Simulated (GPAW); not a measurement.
MgAl2Ge2:

```
CELL_PARAMETERS angstrom
4.09356 0.00000 0.00000
-2.04678 3.54512 0.00000
0.00000 0.00000 6.75412
ATOMIC_POSITIONS crystal
Ge 0.33333 0.66667 0.24305
Ge 0.66667 0.33333 0.75695
Al 0.33333 0.66667 0.63241
Al 0.66667 0.33333 0.36759
Mg 0.00000 0.00000 0.00000
```

The cell comes from a database or a generator and needn't be the stable form of this composition.

| Property | Result |
| --- | --- |
| Program | GPAW 26.7.0 |
| Task | relaxation of cell and atoms |
| Functional | PBEsol |
| Potentials or basis | PAW data sets generated in the run's folder for this functional |
| Cutoff | 800 eV |
| Basis | pw |
| k mesh | 5 × 5 × 3 |
| Occupations | fermi-dirac, width 0.05 eV |
| Spin | no spin polarisation |

At the start: pressure 0.9 GPa; volume 19.60 Å³/atom.

Problem. How do energy, volume and symmetry change on relaxing?

Solution. Over 6 steps the energy falls by 2.5 meV/atom and the volume is 19.78 Å³/atom (+0.9 %); space group P-3m1 (No. 164, to 0.05 Å).

The path:
```tsv
step	energy change (eV)	largest force (eV/Å)	pressure (GPa)	volume (Å³)
1	0.0000	0.2563	0.88	98.02
2	-0.0023	0.2286	0.78	98.11
3	-0.0118	0.0533	-0.04	98.87
4	-0.0119	0.0496	-0.07	98.89
5	-0.0123	0.0236	-0.14	98.93
6	-0.0124	0.0080	-0.12	98.90
```

Final structure:
```
Ge Al Mg
1.0
     4.11008    0.00000    0.00000
    -2.05504    3.55943    0.00000
     0.00000    0.00000    6.76029
Ge Al Mg
2 2 1
Direct
  0.33333 0.66667 0.23730
  0.66667 0.33333 0.76270
  0.33333 0.66667 0.63026
  0.66667 0.33333 0.36974
  0.00000 0.00000 0.00000
```

Caveat: the real-space grid changes only in steps as the cell moves.

The PBEsol cell relaxation behind this (5 atoms in its input) took 4 min (wall time) on one thread of Arm Neoverse N1. The host was shared with other jobs, which can slow a run.
